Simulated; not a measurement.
NbGa3, DFT, LDA, all-electron LAPW, scalar-relativistic, run on 1 thread of AMD EPYC 7R43 64-Core Processor (Zen 3) on a shared host.

The cell comes from COD entry 8107412, which wasn't checked; take it as a given geometry. The listed cell was then made from it by scaling, straining or moving an atom.

Command: `dft run input.yaml --threads 1 --pin off --max-ram 4096MiB --backend cpu --events-out ev --progress --plain --runs-dir out`

```yaml
crystal:
  lattice:
    - [-1.8901571433, 1.8901571433, 4.3378932023]
    - [1.8901571433, -1.8901571433, 4.3378932023]
    - [1.8901571433, 1.8901571433, -4.3378932023]
  atoms:
    - { symbol: Nb, position: [0.0, 0.0, 0.0] }
    - { symbol: Ga, position: [0.5, 0.5, 0.0] }
    - { symbol: Ga, position: [0.75, 0.25, 0.5] }
    - { symbol: Ga, position: [0.25, 0.75, 0.5] }
kpoints:
  mp_grid: { grid: [14, 14, 14] }
  band_path:
    path:
      - [0.0, 0.0, 0.0]
      - [0.0, 0.0, 0.5]
      - [0.25, 0.25, 0.25]
      - [0.0, 0.5, 0.0]
      - [0.0, 0.0, 0.0]
      - [0.5, 0.5, -0.5]
      - [0.2974655067, 0.7025344933, -0.2974655067]
      - [-0.2974655067, 0.2974655067, 0.2974655067]
      - [0.0, 0.0, 0.0]
    npoints: 5
scf:
  occupations: { method: fermi_dirac, width: 0.05 }
hamiltonian:
  xc: lda
  pseudopotentials: { kind: all_electron, lapw: { basis_error: 0.0005 } }
output:
  forces: true
  stress: true
  eigenvalues: true
```

(1) How large is the problem that the program sets up?

(2) Estimate the wall time and the peak memory.

## Answers

(1) 244 irreducible k-points, 631 plane waves at Γ, 57 bands.

(2) 3.7 min of wall time for 11 SCF iterations, with a peak of 2.1 GiB. Times on shared machines scatter by tens of per cent.
